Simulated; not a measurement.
**Calculated field gradients at the nuclei for LaScO3**

The cell is a Materials Project structure (computed, not necessarily an observed phase), atoms as given.

Space group Pnma (No. 62); a = 5.8035, b = 8.1023, c = 5.6851 Å.

```
site  Wyckoff  site symmetry       x       y       z
  La       4c            .m.  0.9554  0.2500  0.0115
  Sc       4b             -1  0.5000  0.0000  0.0000
  O9       4c            .m.  0.5338  0.2500  0.8995
 O13       8d              1  0.2963  0.9465  0.7036
```

One atom of each set is listed.

Level of theory: DFT, r2SCAN, plane waves and PAW, scalar-relativistic, 500 eV cutoff, Γ-centred 4×3×4 k-points, Fermi–Dirac smearing 0.02 eV.

Conventions: |V_zz| ≥ |V_yy| ≥ |V_xx|, η = (V_xx − V_yy)/V_zz, C_Q = eQV_zz/h.

139La: I = 7/2, Q = 206.0 mb; 45Sc: I = 7/2, Q = -220.0 mb; ¹⁷O: I = 5/2, Q = -25.58 mb. Nuclear quadrupole moments: year-2017 set (Pyykkö).

```
site  atoms                                                    first shell  V_zz (10²¹ V/m²)     η  C_Q (MHz)
  La      4                                             8 O at 2.38–2.90 Å            -13.05  0.07      -65.0
  Sc      4                                             6 O at 2.10–2.12 Å             -0.66  0.98       3.53
  O9      4                            2 Sc at 2.11 Å, 2 La at 2.38–2.53 Å              0.85  0.21     -0.525
 O13      8  2 Sc at 2.10–2.12 Å, 1 La at 2.41 Å; also 2 La at 2.70–2.90 Å              1.88  0.22      -1.16
```

At O13 V_zz stands upright on the plane through its three neighbours (within 8°).

Without spin–orbit coupling (the program notes it for La) the gradients can shift by some per cent, and by up to a factor of two, as the program warns. Where η is near 1 the sign of V_zz means little.

The run behind this (20 atoms in its input) needed 2.3 min on one thread of Arm Neoverse V1. The command was `dft run input.yaml --threads 1 --pin off --max-ram 2560MiB --backend cpu --events-out ev --progress --plain --runs-dir out`. The host was shared, so the time is rough. The program was a development build.
